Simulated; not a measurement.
**Structure search for Ti2Ga**

Theory: DFT PBE, scalar-relativistic, plane waves, PAW. All cells share a 420 eV cutoff and Γ-centred k meshes spaced at most about 0.3 Å⁻¹ (about 0.25 or finer for metals, 2π included). Spin is collinear in cells that carry moments; the others ran without spin or lost their moments.

Formation energies are uncorrected and refer to the elements' standard structures at the same level.

These are static total energies at zero pressure. Only the structures computed here compete, so a lower one can exist. The magnetic state reached may not be the lowest.

Invented guesses and database cells were relaxed alike, and ends that match in structure, energy and magnetic state were merged. ΔE counts from the first row. Coordination counts all near atoms (those within 1.25 times the shortest distance at each site; a plus sign parts nearer from farther groups; a slash parts the counts of unlike sites). The ends were matched against large subsets of the Crystallography Open Database and the Materials Project, so a missing match doesn't prove that a structure is unreported.

| # | reached from | type and space group | atoms | Å³/atom | coordination | ΔE (meV/atom) | gap on mesh (eV) | moments | in databases |
| --- | --- | --- | --- | --- | --- | --- | --- | --- | --- |
| 1 | a cell as deposited in COD | Ni2In, P6_3/mmc (No. 194) | 6 | 16.2 | Ti 11/14, Ga 11 | 0 | 0.00 | none | COD |
| 2 | cadmium chloride type (R-3m) | R-3m (No. 166) | 3 | 17.0 | Ti 12, Ga 12 | 212 | 0.00 | none | no match |
| 3 | ThCu2 type (P6/mmm) | P6/mmm (No. 191) | 3 | 16.1 | Ti 11, Ga 14 | 264 | 0.00 | none | no match |
| 4 | ZrH2 type (I4/mmm), changed on relaxing | fluorite, Fm-3m (No. 225) | 3 | 18.8 | Ti 4+6, Ga 8 | 424 | 0.00 | none | no match |
| 5 | random cell | cubic Laves (C15), Fd-3m (No. 227) | 6 | 17.2 | Ti 6+6, Ga 16 | 535 | 0.00 | none | no match |
| 6 | random cell | P6/mmm (No. 191) | 6 | 23.6 | Ti 5, Ga 5 | 1403 | 0.00 | parallel, 1.0 μB | no match |
| 7 | random cell | P-6m2 (No. 187) | 3 | 26.0 | Ti 3/5, Ga 2 | 1806 | 0.00 | parallel, 1.0 μB | no match |

The lowest: Space group P6_3/mmc (No. 194), hexagonal, a = 4.530 Å, c = 5.471 Å. Ti on a site of symmetry -6m2 has 5 Ga at 2.62–2.74 Å and 6 Ti at 2.95 Å; around Ti on a site of symmetry -3m lie 2 Ti at 2.74 Å, 6 Ga at 2.95 Å and 6 Ti at 2.95 Å; Ga has 5 Ti at 2.62–2.74 Å and 6 Ti at 2.95 Å. Its energy over the elements is −0.40 eV/atom. It is a structure that the Crystallography Open Database (COD) lists.

```yaml
crystal:
  lattice:
    - [4.53003, 0.00000, 0.00000]
    - [-2.26502, 3.92312, 0.00000]
    - [0.00000, 0.00000, 5.47114]
  atoms:
    - { symbol: Ti, position: [0.66667, 0.33333, 0.25000] }
    - { symbol: Ti, position: [0.33333, 0.66667, 0.75000] }
    - { symbol: Ti, position: [0.00000, 0.00000, 0.00000] }
    - { symbol: Ti, position: [0.00000, 0.00000, 0.50000] }
    - { symbol: Ga, position: [0.66667, 0.33333, 0.75000] }
    - { symbol: Ga, position: [0.33333, 0.66667, 0.25000] }
```

The second: Space group R-3m (No. 166), trigonal, a = 2.959 Å, c = 20.221 Å. Ti is surrounded by 9 Ti at 2.80–2.96 Å and 3 Ga at 2.83 Å; around Ga lie 6 Ti at 2.83 Å and 6 Ga at 2.96 Å. Counting all near atoms, the first has Ti 11/14, Ga 11 and the second has Ti 12, Ga 12. Cells relaxed within their symmetry can be saddle points. Some candidate types were left out of the draw beforehand, so a known form may be missing.
